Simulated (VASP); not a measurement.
Crystal: FeI2.

```
CELL_PARAMETERS angstrom
4.04000 0.00000 0.00000
-2.02000 3.49874 0.00000
0.00000 0.00000 6.75000
ATOMIC_POSITIONS crystal
I 0.66667 0.33333 0.75000
I 0.33333 0.66667 0.25000
Fe 0.00000 0.00000 0.00000
```

```yaml
Program: VASP 6.6.1
Task: relaxation of cell and atoms
Functional: PBE
Potentials_or_basis: VASP PAW PBE potentials, release 54 (I, Fe)
Cutoff: 580 eV
k_mesh: 8 × 8 × 4
Occupations: fermi-dirac, width 0.05 eV
Spin: collinear spin, ferromagnetic start
Starting_moments: "[0.0, 0.0, 3.0] μB"
```

At the start: pressure -1.2 GPa; volume 31.80 Å³/atom.

Q: Where does the relaxation end?

A: Over 29 steps the energy falls by 29.4 meV/atom and the volume is 35.89 Å³/atom (+12.9 %); space group P-3m1 (No. 164, to 0.05 Å); moment 4.00 μB per cell.

The path:
```csv
step,energy change (eV),largest force (eV/Å),pressure (GPa),volume (Å³)
1,0.0000,0.5824,-1.21,95.41
2,-0.0324,0.2503,0.43,92.13
3,-0.0326,0.2170,0.59,91.84
4,-0.0421,0.1733,0.47,92.81
5,-0.0599,0.0515,0.22,95.76
6,-0.0547,0.1633,-0.10,101.83
7,-0.0636,0.0515,0.08,98.32
8,-0.0750,0.0351,-0.22,100.15
9,-0.0797,0.1679,-0.58,102.90
10,-0.0841,0.0944,-0.07,102.43
11,-0.0842,0.0861,0.02,102.38
12,-0.0853,0.0500,0.04,102.45
13,-0.0859,0.0011,0.11,102.54
14,-0.0861,0.0194,0.02,103.04
15,-0.0861,0.0237,-0.02,103.15
16,-0.0863,0.0250,-0.04,103.33
17,-0.0866,0.0292,-0.09,103.89
18,-0.0869,0.0369,-0.17,105.01
19,-0.0870,0.0344,-0.16,105.03
20,-0.0872,0.0252,-0.13,105.09
21,-0.0876,0.0076,-0.01,105.22
22,-0.0877,0.0285,0.14,105.47
23,-0.0878,0.0211,0.10,105.41
24,-0.0879,0.0195,0.14,105.65
25,-0.0881,0.0172,0.10,106.36
26,-0.0881,0.0154,0.11,106.67
27,-0.0882,0.0136,0.11,107.30
28,-0.0883,0.0113,-0.02,107.78
29,-0.0883,0.0058,0.00,107.68
```

Final structure:
```
CELL_PARAMETERS angstrom
4.02032 0.00000 0.00000
-2.01016 3.48170 0.00000
0.00000 0.00000 7.69251
ATOMIC_POSITIONS crystal
I 0.66667 0.33333 0.79039
I 0.33333 0.66667 0.20961
Fe 0.00000 0.00000 0.00000
```

Caveat: this functional lacks dispersion, which binds the layers, so the pressure and a relaxed spacing across them are unreliable; the volume moved by +13 % from the deposited cell, more than functionals usually miss.

Cost: the PBE cell relaxation behind this (3 atoms in its input) took 28 min on one MPI rank of Intel Xeon Platinum 8259CL (Skylake/Cascade Lake). Command: `mpirun -np 1 vasp_std > vasp.out`. The host was shared with other jobs, which can slow a run.
